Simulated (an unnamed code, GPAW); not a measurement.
AlCl₃: GLLB-SC, run from Python

These are simulated results from GPAW 26.7.0, not measurements. The cell began as a measured structure and was relaxed with r2SCAN+rVV10 in plane waves (unnamed code). All runs are without spin polarisation.

Space group C2/m (No. 12), monoclinic; conventional cell a = 5.924 Å, b = 10.253 Å, c = 6.120 Å, β = 108.4°, 22.05 Å³ an atom. Around Al lie 6 Cl at 2.32 Å; around Cl lie 2 Al at 2.32 Å.

GLLB-SC is a model potential. Its fundamental gap is the Kohn-Sham gap plus a derivative discontinuity, which the script evaluates at the band edges among the listed k points. Its total energy isn't variational and serves nothing here.

run.py reads:

```python
import json
from ase import Atoms
from gpaw import GPAW, PW, FermiDirac

atoms = Atoms(['Al', 'Al', 'Cl', 'Cl', 'Cl', 'Cl', 'Cl', 'Cl'],
              cell=[[2.96197002, -5.12668793, -4.327e-05], [2.96197002, 5.12668793, -4.327e-05], [-1.92864621, 0.0, 5.80837641]],
              scaled_positions=[[0.833469584, 0.166530416, 0.0], [0.166530416, 0.833469584, 0.0], [0.069547226, 0.426044583, 0.772660795], [0.573955417, 0.930452774, 0.227339205], [0.930452774, 0.573955417, 0.227339205], [0.426044583, 0.069547226, 0.772660795], [0.216511446, 0.216511446, 0.229416759], [0.783488554, 0.783488554, 0.770583241]],
              pbc=True)
calc = GPAW(mode=PW(400), xc='GLLBSC', kpts={'size': (4, 4, 4), 'gamma': True},
            occupations=FermiDirac(0.02), maxiter=100, legacy_gpaw=True, txt='gpaw.txt')
atoms.calc = calc
res = {'energy': atoms.get_potential_energy(force_consistent=True)}
res['electrons'] = calc.get_number_of_electrons()
res['k'] = calc.get_ibz_k_points().tolist()
res['levels'] = [calc.get_eigenvalues(kpt=i).tolist() for i in range(len(res['k']))]
points = [[0.0, 0.0, 0.0], [-0.5, 0.5, 0.0], [-0.5, 0.5, 0.5], [0.0, 0.0, 0.5], [-0.5, 0.0, 0.5], [-0.5, 0.0, 0.0], [0.0, 0.5, 0.5]]
bands = calc.fixed_density(kpts=points, symmetry='off', nbands=round(res['electrons']) // 2 + 6, convergence={'bands': -2}, txt='bands.txt')
res['points'] = [bands.get_eigenvalues(kpt=i).tolist() for i in range(len(points))]
homo, lumo = bands.get_homo_lumo()
potential = calc.hamiltonian.xc.response.calculate_discontinuity_potential(homo, lumo)
res['discontinuity'] = bands.hamiltonian.xc.response.calculate_discontinuity(potential)
json.dump(res, open('results.json', 'w'))
print('free energy (eV):', round(res['energy'], 5))
```

Command: `python run.py`.

The log gpaw.txt, trimmed of paths, versions and times, then the last line on the terminal. An iter line gives the energy in eV and the logarithms of the changes of orbitals (plane waves alone) and density (c: converged):

```
___ ___ ___ _ _ _
 |   |   |_  | | | |

 | | | | | . | | | |

 |__ |  _|___|_____|  26.7.0
 |___|_|

Input parameters:
  kpts: {gamma: True,
         size: (4, 4, 4)}
  maxiter: 100
  mode: {ecut: 400.0,
         name: pw}
  occupations: {fixmagmom: False,
                name: fermi-dirac,
                width: 0.02}
  xc: GLLBSC

System changes: positions, numbers, cell, pbc, initial_charges, initial_magmoms

Initialize ...

species:
  Al:
    name:    Aluminium
    Z:       13.0
    valence: 3
    core:    10
    charge:  0.0  # [|e|]
    compensation charges:
      type: gauss
      rc: 0.34  # [Å]
      lmax: 2
    cutoffs:
      filter: 1.91  # [Å]
      core: 2.36  # [Å]
    projectors
    | kind |    occ | energy [eV] | rcut [Å] |

    |------|--------|-------------|----------|

    |   3s |  2.000 |      -7.950 |    1.085 |

    |   3p |  1.000 |      -3.225 |    1.085 |

    |    s |        |      19.261 |    1.085 |

    |    p |        |      23.986 |    1.085 |

    |    d |        |       0.000 |    1.085 |

    Using partial waves for Al as LCAO basis

  Cl:
    name:    Chlorine
    Z:       17.0
    valence: 7
    core:    10
    charge:  0.0  # [|e|]
    compensation charges:
      type: gauss
      rc: 0.25  # [Å]
      lmax: 2
    cutoffs:
      filter: 1.40  # [Å]
      core: 1.49  # [Å]
    projectors
    | kind |    occ | energy [eV] | rcut [Å] |

    |------|--------|-------------|----------|

    |   3s |  2.000 |     -24.525 |    0.794 |

    |   3p |  5.000 |     -12.463 |    0.794 |

    |    s |        |       2.686 |    0.794 |

    |    p |        |      14.748 |    0.794 |

    |    d |        |       0.000 |    0.794 |

    Using partial waves for Cl as LCAO basis

Reference energy: -88392.949128  # eV

Spin-paired calculation

Convergence criteria:
 Maximum [total energy] change in last 3 cyles: 0.0005 eV / valence electron
 Maximum integral of absolute [dens]ity change: 0.0001 electrons / valence electron
 Maximum integral of absolute [eigenst]ate change: 4e-08 eV^2 / valence electron
 Maximum number of scf [iter]ations: 100
 (Square brackets indicate name in SCF output, whereas a 'c' in
 the SCF output indicates the quantity has converged.)

Symmetries present (total): 4

  ( 1  0  0)  ( 0  1  0)  ( 0 -1  0)  (-1  0  0)
  ( 0  1  0)  ( 1  0  0)  (-1  0  0)  ( 0 -1  0)
  ( 0  0  1)  ( 0  0  1)  ( 0  0 -1)  ( 0  0 -1)

64 k-points: 4 x 4 x 4 Monkhorst-Pack grid + [1/8,1/8,1/8]
24 k-points in the irreducible part of the Brillouin zone
       k-points in crystal coordinates                weights
   0:     0.00000000    0.00000000    0.00000000          1/64
   1:     0.00000000    0.00000000    0.25000000          2/64
   2:     0.00000000    0.00000000    0.50000000          1/64
   3:     0.25000000   -0.25000000    0.00000000          2/64
   4:     0.25000000   -0.25000000    0.25000000          4/64
   5:     0.25000000   -0.25000000    0.50000000          2/64
   6:     0.25000000    0.00000000   -0.25000000          4/64
   7:     0.25000000    0.00000000    0.00000000          4/64
   8:     0.25000000    0.00000000    0.25000000          4/64
   9:     0.25000000    0.00000000    0.50000000          4/64
          ...
  23:     0.50000000    0.50000000    0.50000000          1/64

Wave functions: Plane wave expansion
  Cutoff energy: 400.000 eV
  Number of coefficients (min, max): 3182, 3228
  Pulay-stress correction: 0.000000 eV/Ang^3 (de/decut=0.000000)
  Using FFTW library
  ScaLapack parameters: grid=1x1, blocksize=None
  Wavefunction extrapolation:
    Improved wavefunction reuse through dual PAW basis

Occupation numbers: Fermi-Dirac:
  width: 0.0200  # eV

Eigensolver
   Davidson(niter=2)

Densities:
  Coarse grid: 28*28*30 grid
  Fine grid: 56*56*60 grid
  Total Charge: 0.000000

Density mixing:
  Method: separate
  Backend: msr1
  Linear mixing parameter: 0.05
  old densities: 10
  Width of damping distribution: 1.1
  Damping of long wavelength oscillations: 20

Hamiltonian:
  XC and Coulomb potentials evaluated on a 56*56*60 grid
  Using the GLLBSC Exchange-Correlation functional
  External potential:
    NoExternalPotential

XC parameters: GLLBSC functional being used consists of
  -----------------------------------------------------------------------
  | Weight | Module     | Description                                   |

  -----------------------------------------------------------------------
  |  1.000 | SCREENING  | GGA_X_PBE_SOL with 2 nearest neighbor stencil |

  |  1.000 | RESPONSE   | eps=0.0500 eV                                 |

  |  1.000 | XC         | GGA_C_PBE_SOL with 2 nearest neighbor stencil |

  -----------------------------------------------------------------------

Total number of cores used: 1

Number of atoms: 8
Number of atomic orbitals: 32
Number of bands in calculation: 32
Number of valence electrons: 48
Bands to converge: occupied

... initialized

Initializing position-dependent things.

Density initialized from atomic densities
Creating initial wave functions:
  32 bands from LCAO basis set
Positions:
   0 Al     2.961970   -3.419189   -0.000043    ( 0.0000,  0.0000,  0.0000)
   1 Al     2.961970    3.419189   -0.000043    ( 0.0000,  0.0000,  0.0000)
   2 Cl    -0.022261    1.827651    4.487883    ( 0.0000,  0.0000,  0.0000)
   3 Cl     4.017555    1.827651    1.320407    ( 0.0000,  0.0000,  0.0000)
   4 Cl     4.017555   -1.827651    1.320407    ( 0.0000,  0.0000,  0.0000)
   5 Cl    -0.022261   -1.827651    4.487883    ( 0.0000,  0.0000,  0.0000)
   6 Cl     0.840137    0.000000    1.332520    ( 0.0000,  0.0000,  0.0000)
   7 Cl     3.155157    0.000000    4.475770    ( 0.0000,  0.0000,  0.0000)

Unit cell:
           periodic     x           y           z      points  spacing
  1. axis:    yes    2.961970   -5.126688   -0.000043    28     0.1761
  2. axis:    yes    2.961970    5.126688   -0.000043    28     0.1761
  3. axis:    yes   -1.928646    0.000000    5.808376    30     0.1936

  Lengths:   5.920827   5.920827   6.120205
  Angles:   99.070730  99.070730 119.965215

Effective grid spacing dv^(1/3) = 0.1957

iter:   1   -35.213858
iter:   2   -35.377976   -1.30  -1.08
iter:   3   -35.387198   -0.61  -1.04
iter:   4   -32.830229   -1.33  -0.91
iter:   5   -32.313652   -1.83  -1.26
iter:   6   -31.970467   -2.45  -1.73
iter:   7   -31.983358   -3.57  -2.54
iter:   8   -31.997966   -4.14  -2.46
iter:   9   -32.007143c  -4.39  -2.74
iter:  10   -32.006803c  -5.08  -3.92
iter:  11   -32.008170c  -5.79  -3.85
iter:  12   -32.007837c  -6.42  -3.98
iter:  13   -32.007853c  -7.14  -4.84c
iter:  14   -32.008046c  -7.74c -4.92c

Converged after 14 iterations.

Energy contributions relative to reference atoms: (reference = -88392.949128)

Kinetic:        +95.137006
Potential:      -86.123170
External:        +0.000000
XC:             -41.199170
Entropy (-ST):   -0.000000
Local:           +0.177289
SIC:             +0.000000
--------------------------
Free energy:    -32.008046
Extrapolated:   -32.008046

GLLBSC response reference energy: -0.95754 eV (from HOMO)

Showing only first 2 kpts
 Kpt  Band  Eigenvalues  Occupancy
  0    22     -1.09560    2.00000
  0    23     -1.08608    2.00000
  0    24      5.56565    0.00000
  0    25      5.57874    0.00000

  1    22     -1.12257    2.00000
  1    23     -1.11500    2.00000
  1    24      5.56810    0.00000
  1    25      5.94780    0.00000

Fermi level: 0.58067

Gap: 6.199 eV
Transition (v -> c):
  (s=0, k=21, n=23, [0.50, 0.50, 0.00]) -> (s=0, k=16, n=24, [0.50, 0.00, 0.50])
Direct/indirect transitions are different
Direct gap: 6.270 eV
Transition at: (s=0, k=21, n=23, [0.50, 0.50, 0.00])

free energy (eV): -32.00805
```

The gap in the log is over the mesh alone; results.json adds the listed points. GLLB-SC gives a gap of 8.54 eV (6.199 eV Kohn-Sham over the listed points plus 2.345 eV discontinuity). On the same cell, plane-wave PBE (unnamed code, 6×6×4 k points and the special points) gives a gap of 5.14 eV and r2SCAN a gap of 5.81 eV; on shared hosts these took about 19 and 45 core-seconds on the 8-atom cell. Semilocal gaps usually lie below measured ones.
